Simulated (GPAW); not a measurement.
# GaN (P6_3mc) in GPAW: equation of state with PBE

Aim: the equation of state of GaN with PBE.

Program: GPAW 26.7.0. These are calculated values, not measurements. Logs are shortened: lines on timing, memory, paths and dates and some standing lists are left out, and cuts for length are marked. The log counts tension as positive stress, the text compression.

### Step 1. Starting point

The structure is hexagonal, space group P6_3mc (No. 186). The conventional cell has a = 3.180 Å, b = 3.180 Å, c = 5.166 Å, α = 90.00°, β = 90.00°, γ = 120.00°. Ga (site symmetry 3m) has 4 N at 1.94 to 1.95 Å as nearest neighbours. N (site symmetry 3m) is surrounded by 4 Ga at 1.94 to 1.95 Å.

### Step 2. Equation of state, PBE

The input, run.py:

```python
from ase.eos import EquationOfState
from ase.io import Trajectory, read
from ase.units import GPa
from gpaw import GPAW

atoms = read('POSCAR')

traj = Trajectory('eos.traj', 'w')
volumes, energies = [], []
for x in [0.94, 0.96, 0.98, 1.0, 1.02, 1.04, 1.06]:
    a = atoms.copy()
    a.set_cell(atoms.cell * x**(1 / 3), scale_atoms=True)
    calc = GPAW(mode='lcao',
                h=0.18,
                basis='szp(dzp)',
                xc='PBE',
                kpts={'size': (7, 7, 4), 'gamma': True},
                occupations={'name': 'fermi-dirac', 'width': 0.05},
                convergence={'density': 1e-05, 'energy': 1e-05},
                maxiter=150,
                txt=f'eos-{x:.2f}.txt')
    a.calc = calc
    energies.append(a.get_potential_energy(force_consistent=True))
    volumes.append(a.get_volume())
    calc.write(f'eos-{x:.2f}.gpw')
    traj.write(a)
    print(f'{x:.2f} {volumes[-1]:10.4f} A^3 {energies[-1]:14.6f} eV', flush=True)

v0, e0, B = EquationOfState(volumes, energies, eos='birchmurnaghan').fit()
print(f'V0 = {v0:.4f} A^3, E0 = {e0:.6f} eV, B0 = {B / GPa:.2f} GPa')
```

The input, POSCAR:

```
GaN
1.0
    3.1800000000      0.0000000000      0.0000000000
   -1.5900000000      2.7539607840      0.0000000000
    0.0000000000      0.0000000000      5.1660000000
Ga N
2 2
Direct
    0.6666666667      0.3333333333      0.5000000000
    0.3333333333      0.6666666667      0.0000000000
    0.6666666667      0.3333333333      0.8750000000
    0.3333333333      0.6666666667      0.3750000000
```

Potentials or basis: GPAW PAW data sets (gpaw-data 1.2.1), lcao:szp(dzp).

Command:

```console
OMP_NUM_THREADS=1 python run.py
```

Log:

```text
__  _  _
 | _ |_)|_||  |
 |__||  | ||/\| - 26.7.0

Input parameters:
  mode=LCAO(),
  basis={'default': 'szp(dzp)'},
  convergence={'density': 1e-05, 'energy': 1e-05},
  h=0.18,
  kpts=MonkhorstPack(size=(7, 7, 4), gamma=True),
  maxiter=150,
  occupations=Occupations(name='fermi-dirac', width=0.05),
  xc=XC(name='PBE')

           N

           Ga
        N

        Ga

Atoms  # Å, Bohr magnetons
|   | symbol |         x |        y |        z |    initial magnetic moments |
|---|--------|-----------|----------|----------|-----------------------------|
| 0 |     Ga |  1.557542 | 0.899247 | 2.530271 | ( 0.0000,  0.0000,  0.0000) |
| 1 |     Ga | -0.000000 | 1.798494 | 0.000000 | ( 0.0000,  0.0000,  0.0000) |
| 2 |      N |  1.557542 | 0.899247 | 4.427974 | ( 0.0000,  0.0000,  0.0000) |
| 3 |      N | -0.000000 | 1.798494 | 1.897703 | ( 0.0000,  0.0000,  0.0000) |

Unit cell  # Å
| periodic |         x |        y |        z |  lengths |     angles |
|----------|-----------|----------|----------|----------|------------|
|      yes |  3.115084 | 0.000000 | 0.000000 | 3.115084 |  90.000000 |
|      yes | -1.557542 | 2.697742 | 0.000000 | 3.115084 |  90.000000 |
|      yes |  0.000000 | 0.000000 | 5.060542 | 5.060542 | 120.000000 |

Number of symmetries: 6
Symmetry operations  # r_c * U_cc + t_c -> r_c
|   | kind |            matrix            |
|---|------|------------------------------|
| 0 |  σ   |  1, 1, 0,  0,-1, 0,  0, 0, 1 |
| 1 |  E   |  1, 0, 0,  0, 1, 0,  0, 0, 1 |
| 2 |  C3  |  0, 1, 0, -1,-1, 0,  0, 0, 1 |
| 3 |  σ   |  0,-1, 0, -1, 0, 0,  0, 0, 1 |
| 4 |  σ   | -1, 0, 0,  1, 1, 0,  0, 0, 1 |
| 5 |  C3  | -1,-1, 0,  1, 0, 0,  0, 0, 1 |

BZ-sampling:
  Number of BZ points: 196
  Number of IBZ points: 28

  Monkhorst-Pack size: [7, 7, 4]
  Monkhorst-Pack shift: [0.0, 0.0, 0.125]

K-points  # in reciprocal-cell coordinates
|     |                                coordinates |     weight |
|-----|--------------------------------------------|------------|
|   0 | (  0.00000000,   0.00000000,   0.00000000) | 0.00510204 |
|   1 | (  0.00000000,   0.00000000,   0.25000000) | 0.01020408 |
|   2 | (  0.00000000,   0.00000000,   0.50000000) | 0.00510204 |
|   3 | (  0.14285714,   0.00000000,  -0.25000000) | 0.03061224 |
|   4 | (  0.14285714,   0.00000000,   0.00000000) | 0.03061224 |
|   5 | (  0.14285714,   0.00000000,   0.25000000) | 0.03061224 |
|   6 | (  0.14285714,   0.00000000,   0.50000000) | 0.03061224 |
|   7 | (  0.28571429,  -0.14285714,   0.00000000) | 0.03061224 |
|   8 | (  0.28571429,  -0.14285714,   0.25000000) | 0.06122449 |
|   9 | (  0.28571429,  -0.14285714,   0.50000000) | 0.03061224 |
| ... |                                            |            |
|  27 | (  0.42857143,   0.42857143,   0.50000000) | 0.03061224 |

basis functions: 36
Spin-components: 1 (collinear spins)
Bands:           14
Projectors:      20
Spin-degeneracy: 2
Datatype:        <class 'complex'>

Parallelization:
  kpt:    1
  domain: 1
  band:   1

Density:
  Valence electrons: 16.0
  Components: 1
  Grid points: [16 16 28]
  Charge: 0.0  # |e|

Potential:
  Grid points: [16 16 28]

species:
  Ga:
    name:    Gallium
    Z:       31.0
    valence: 3
    core:    28
    charge:  0.0  # [|e|]
    compensation charges:
      type: gauss
      rc: 0.37  # [Å]
      lmax: 2
    cutoffs:
      filter: 2.06  # [Å]
      core: 4.17  # [Å]
    projectors
    | kind |    occ | energy [eV] | rcut [Å] |
    |------|--------|-------------|----------|
    |   4s |  2.000 |      -8.945 |    1.164 |
    |   4p |  1.000 |      -2.580 |    1.164 |
    |    s |        |      18.266 |    1.164 |
    |    p |        |      24.631 |    1.164 |
    |    d |        |       0.000 |    1.164 |

    LCAO basis set for Ga:
      Name: szp(dzp)
      File: <dir>
      Number of radial functions: 3
      Number of spherical harmonics: 9
        l=0, rc=7.2656 Bohr: 4s-sz confined orbital
        l=1, rc=10.3438 Bohr: 4p-sz confined orbital
        l=2, rc=10.3438 Bohr: d-type Gaussian polarization
      Number of RI-basis functions 0

  N:
    name:    Nitrogen
    Z:       7.0
    valence: 5
    core:    2
    charge:  0.0  # [|e|]
    compensation charges:
      type: gauss
      rc: 0.18  # [Å]
      lmax: 2
    cutoffs:
      filter: 1.11  # [Å]
      core: 0.96  # [Å]
    projectors
    | kind |    occ | energy [eV] | rcut [Å] |
    |------|--------|-------------|----------|
    |   2s |  2.000 |     -18.583 |    0.603 |
    |   2p |  3.000 |      -7.089 |    0.529 |
    |    s |        |       8.629 |    0.603 |
    |    p |        |      20.123 |    0.529 |
    |    d |        |       0.000 |    0.577 |

    LCAO basis set for N:
      Name: szp(dzp)
      File: <dir>
      Number of radial functions: 3
      Number of spherical harmonics: 9
        l=0, rc=4.8594 Bohr: 2s-sz confined orbital
        l=1, rc=6.0625 Bohr: 2p-sz confined orbital
        l=2, rc=6.0625 Bohr: d-type Gaussian polarization
      Number of RI-basis functions 0

Reference energy: -108732.786066  # eV

eigensolver:
  <gpaw.new.lcao.eigensolver.LCAOEigensolver object>
density mixing:
  MSR1-Mixer
  Pratt-step length: 0.05
  Maximum mixing coefficient: 0.75
  Old densities: 10
  SVD Regularization: 0.005
  Good broyden scale: 1.0
  Trust region scale: 1.0
  Backstep threshold: 4.0
  History deletion threshold: 6.0
  Fourier metric: weight=20.0, sigma=0.015

occupation numbers:
  Fermi-Dirac:
    width: 0.0500  # eV

FastPoissonSolver using
    Stencil: 8*3+1=25 point O(h^6) finite-difference Laplacian
    FFT axes: [np.int64(0), np.int64(1), np.int64(2)]
    FST axes: []

xc functional:
  name: PBE with 2 nearest neighbor stencil
interpolation: tri-quintic # 5. degree polynomial

           N

           Ga
        N

        Ga

Atoms  # Å, Bohr magnetons
|   | symbol |         x |        y |        z |    initial magnetic moments |
|---|--------|-----------|----------|----------|-----------------------------|
| 0 |     Ga |  1.557542 | 0.899247 | 2.530271 | ( 0.0000,  0.0000,  0.0000) |
| 1 |     Ga | -0.000000 | 1.798494 | 0.000000 | ( 0.0000,  0.0000,  0.0000) |
| 2 |      N |  1.557542 | 0.899247 | 4.427974 | ( 0.0000,  0.0000,  0.0000) |
| 3 |      N | -0.000000 | 1.798494 | 1.897703 | ( 0.0000,  0.0000,  0.0000) |

Unit cell  # Å
| periodic |         x |        y |        z |  lengths |     angles |
|----------|-----------|----------|----------|----------|------------|
|      yes |  3.115084 | 0.000000 | 0.000000 | 3.115084 |  90.000000 |
|      yes | -1.557542 | 2.697742 | 0.000000 | 3.115084 |  90.000000 |
|      yes |  0.000000 | 0.000000 | 5.060542 | 5.060542 | 120.000000 |

Number of symmetries: 6
Symmetry operations  # r_c * U_cc + t_c -> r_c
|   | kind |            matrix            |
|---|------|------------------------------|
| 0 |  σ   |  1, 1, 0,  0,-1, 0,  0, 0, 1 |
| 1 |  E   |  1, 0, 0,  0, 1, 0,  0, 0, 1 |
| 2 |  C3  |  0, 1, 0, -1,-1, 0,  0, 0, 1 |
| 3 |  σ   |  0,-1, 0, -1, 0, 0,  0, 0, 1 |
| 4 |  σ   | -1, 0, 0,  1, 1, 0,  0, 0, 1 |
| 5 |  C3  | -1,-1, 0,  1, 0, 0,  0, 0, 1 |

BZ-sampling:
  Number of BZ points: 196
  Number of IBZ points: 28

  Monkhorst-Pack size: [7, 7, 4]
  Monkhorst-Pack shift: [0.0, 0.0, 0.125]

K-points  # in reciprocal-cell coordinates
|     |                                coordinates |     weight |
|-----|--------------------------------------------|------------|
|   0 | (  0.00000000,   0.00000000,   0.00000000) | 0.00510204 |
|   1 | (  0.00000000,   0.00000000,   0.25000000) | 0.01020408 |
|   2 | (  0.00000000,   0.00000000,   0.50000000) | 0.00510204 |
|   3 | (  0.14285714,   0.00000000,  -0.25000000) | 0.03061224 |
|   4 | (  0.14285714,   0.00000000,   0.00000000) | 0.03061224 |
|   5 | (  0.14285714,   0.00000000,   0.25000000) | 0.03061224 |
|   6 | (  0.14285714,   0.00000000,   0.50000000) | 0.03061224 |
|   7 | (  0.28571429,  -0.14285714,   0.00000000) | 0.03061224 |
|   8 | (  0.28571429,  -0.14285714,   0.25000000) | 0.06122449 |
|   9 | (  0.28571429,  -0.14285714,   0.50000000) | 0.03061224 |
| ... |                                            |            |
|  27 | (  0.42857143,   0.42857143,   0.50000000) | 0.03061224 |

basis functions: 36
Spin-components: 1 (collinear spins)
Bands:           14
Projectors:      20
Spin-degeneracy: 2
Datatype:        <class 'complex'>

Parallelization:
  kpt:    1
  domain: 1
  band:   1

Density:
  Valence electrons: 16.0
  Components: 1
  Grid points: [16 16 28]
  Charge: 0.0  # |e|

Potential:
  Grid points: [16 16 28]

species:
  Ga:
    name:    Gallium
    Z:       31.0
    valence: 3
    core:    28
    charge:  0.0  # [|e|]
    compensation charges:
      type: gauss
      rc: 0.37  # [Å]
      lmax: 2
    cutoffs:
      filter: 2.06  # [Å]
      core: 4.17  # [Å]
    projectors
    | kind |    occ | energy [eV] | rcut [Å] |
    |------|--------|-------------|----------|
    |   4s |  2.000 |      -8.945 |    1.164 |
    |   4p |  1.000 |      -2.580 |    1.164 |
    |    s |        |      18.266 |    1.164 |
    |    p |        |      24.631 |    1.164 |
    |    d |        |       0.000 |    1.164 |

    LCAO basis set for Ga:
      Name: szp(dzp)
      File: <dir>
      Number of radial functions: 3
      Number of spherical harmonics: 9
        l=0, rc=7.2656 Bohr: 4s-sz confined orbital
        l=1, rc=10.3438 Bohr: 4p-sz confined orbital
        l=2, rc=10.3438 Bohr: d-type Gaussian polarization
      Number of RI-basis functions 0

  N:
    name:    Nitrogen
    Z:       7.0
    valence: 5
    core:    2
    charge:  0.0  # [|e|]
    compensation charges:
      type: gauss
      rc: 0.18  # [Å]
      lmax: 2
    cutoffs:
      filter: 1.11  # [Å]
      core: 0.96  # [Å]
    projectors
    | kind |    occ | energy [eV] | rcut [Å] |
    |------|--------|-------------|----------|
    |   2s |  2.000 |     -18.583 |    0.603 |
    |   2p |  3.000 |      -7.089 |    0.529 |
    |    s |        |       8.629 |    0.603 |
    |    p |        |      20.123 |    0.529 |
    |    d |        |       0.000 |    0.577 |

    LCAO basis set for N:
      Name: szp(dzp)
      File: <dir>
      Number of radial functions: 3
      Number of spherical harmonics: 9
        l=0, rc=4.8594 Bohr: 2s-sz confined orbital
        l=1, rc=6.0625 Bohr: 2p-sz confined orbital
        l=2, rc=6.0625 Bohr: d-type Gaussian polarization
      Number of RI-basis functions 0

Reference energy: -108732.786066  # eV

eigensolver:
  <gpaw.new.lcao.eigensolver.LCAOEigensolver object>
density mixing:
  MSR1-Mixer
  Pratt-step length: 0.05
  Maximum mixing coefficient: 0.75
  Old densities: 10
  SVD Regularization: 0.005
  Good broyden scale: 1.0
  Trust region scale: 1.0
  Backstep threshold: 4.0
  History deletion threshold: 6.0
  Fourier metric: weight=20.0, sigma=0.015

occupation numbers:
  Fermi-Dirac:
    width: 0.0500  # eV

FastPoissonSolver using
    Stencil: 8*3+1=25 point O(h^6) finite-difference Laplacian
    FFT axes: [np.int64(0), np.int64(1), np.int64(2)]
    FST axes: []

xc functional:
  name: PBE with 2 nearest neighbor stencil
interpolation: tri-quintic # 5. degree polynomial

convergence criteria:
- Maximum integral of absolute [dens]ity change: 1e-05 electrons / valence electron
- Maximum [total energy] change in last 3 cyles: 1e-05 eV / valence electron
- Maximum integral of absolute [eigenst]ate change: 4e-08 eV^2 / valence electron
maximum number of iterations: 150

SCF iterations
|iter     | |      energy | eigst |  dens |
|---------|-|-------------|-------|-------|
|iter:   1| |  -24.619195 |      c|       |
|iter:   2| |  -23.871420 |      c| -0.63 |
|iter:   3| |  -21.707679 |      c| -0.68 |
|iter:   4| |  -21.695369 |      c| -1.44 |
|iter:   5| |  -21.691753 |      c| -1.72 |
|iter:   6| |  -21.691751 |      c| -3.53 |
|iter:   7| |  -21.691750c|      c| -3.89 |
|iter:   8| |  -21.691750c|      c| -5.27c|

Converged in 8 steps
Energy contributions relative to reference atoms: (reference = -108732.786066)

Energy contributions:
  Kinetic:         136.434071
  Coulomb:        -119.430621
  Zero:              0.931786
  External:          0.000000
  Xc:              -39.626986
  Entropy:          -0.000000
  Spinorbit:         0.000000
  ----------------------------
  Free energy:     -21.691750
  Extrapolated:    -21.691750

dipole moment: (0.000000, -0.000000, -11.145461)  # |e|*Ang

Fermi level: 8.988
Eigenvalues  # (at kpt = [0.000, 0.000, 0.000])
| band index |      eig [eV] | occ [0-2] |
|------------|---------------|-----------|
|          0 |        -9.183 |     2.000 |
|          1 |        -6.451 |     2.000 |
|          2 |        -0.124 |     2.000 |
|          3 |         6.367 |     2.000 |
|          4 |         6.375 |     2.000 |
|          5 |         7.532 |     2.000 |
|          6 |         7.606 |     2.000 |
|          7 |         7.616 |     2.000 |
|          8 |        10.336 |     0.000 |
|          9 |        12.600 |     0.000 |
|         10 |        17.784 |     0.000 |
|         11 |        17.972 |     0.000 |
|         12 |        17.973 |     0.000 |
|         13 |        19.269 |     0.000 |

Gap: 2.720 eV
Transition (v -> c):
  (s=0, k=0, n=7, [0.00, 0.00, 0.00]) -> (s=0, k=0, n=8, [0.00, 0.00, 0.00])
No difference between direct/indirect transitions
# Writing to eos-0.94.gpw (mode='')
```

Run time: 29 min. Hardware: 1 thread of Intel Xeon Platinum 8259CL at 2.50GHz (Skylake/Cascade Lake), shared host; peak memory 0.24 GiB.

These settings aren't checked as converged: the numbers below hold their error.

What came out:

| Quantity | Value |
| --- | --- |
| Equilibrium volume | 12.43 Å³/atom (rough: see the caveat) |
| Bulk modulus at fixed shape and positions | 181 GPa (rough) |

Caveat: the data sets keep Ga 3d, Li 1s and Be 1s frozen, and some such compounds lay over 1.5 % in volume off other programs; the minimum lies near or beyond the end of the volumes run; the cell was scaled at fixed shape and fractional positions, which overstates the stiffness of a crystal with free parameters, most of all of layers and chains; the basis of atomic orbitals isn't converged, which shifts pressures, moduli and gaps.
